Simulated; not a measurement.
Runs of the program on Bi. The cell holds a slab with vacuum, 4 atoms: a = 4.539 Å, b = 4.539 Å, c = 32.744 Å, α = 90.00°, β = 90.00°, γ = 120.00°. The slab is cut from a database's or a generator's crystal, which needn't be the stable form of the element.

```tsv
task	level	cell	cutoff (eV)	basis error allowed	gap on the mesh (eV)	largest force (eV/Å)	work function (eV)
relaxation of the atoms	PBE	atoms relaxed from: the (0 0 1) slab of Bi, cut from the database cell, not relaxed	-	0.002 eV/atom	0.54	-	-
single point	LDA	as given	63	0.002 eV/atom	none	0.05	(a)
projected density of states	PBE	the (0 0 1) slab of Bi, cut from the database cell, not relaxed	63	0.002 eV/atom	-	0.03	4.79
single point	PBE	the (0 0 1) slab of Bi, cut from the database cell, not relaxed	70	0.001 eV/atom	none	0.03	4.79
single point	PBEsol	as given	63	0.002 eV/atom	none	(b)	4.85
```

Alike in all rows: potentials or basis all-electron LAPW, scalar-relativistic; no spin polarisation; k mesh 7 × 7 × 1; smearing fermi-dirac 0.05 eV.

Estimate the missing entries.

(a) 5.04; (b) 0.04.

Caveats: spin-orbit coupling is left out, which moves the levels of the heavy elements (some runs); spin-orbit coupling is left out, which as a rule narrows the gap of such compounds by several tenths of an eV (some runs).

A k mesh can miss the band edges, and the runs leave out spin-orbit coupling on Bi.

A gap of «none» marks a metal or a gap under the smearing width.

Not every run made on this cell is shown here.

Run times: 5 timed runs behind this (inputs of 4 atoms) took 2.2 s to 3.3 min of wall time each (median 2.9 s), on 4 threads of Arm Neoverse V1 or Intel Xeon at 2.7 GHz. Of these: LDA single point, 2.2 s; PBEsol single point, 2.6 s; PBE single point, 2.9 s; PBE relaxation, 3.3 min. Each time covers all that its run computed. The hosts were shared, so the times are rough. The program was a development build.
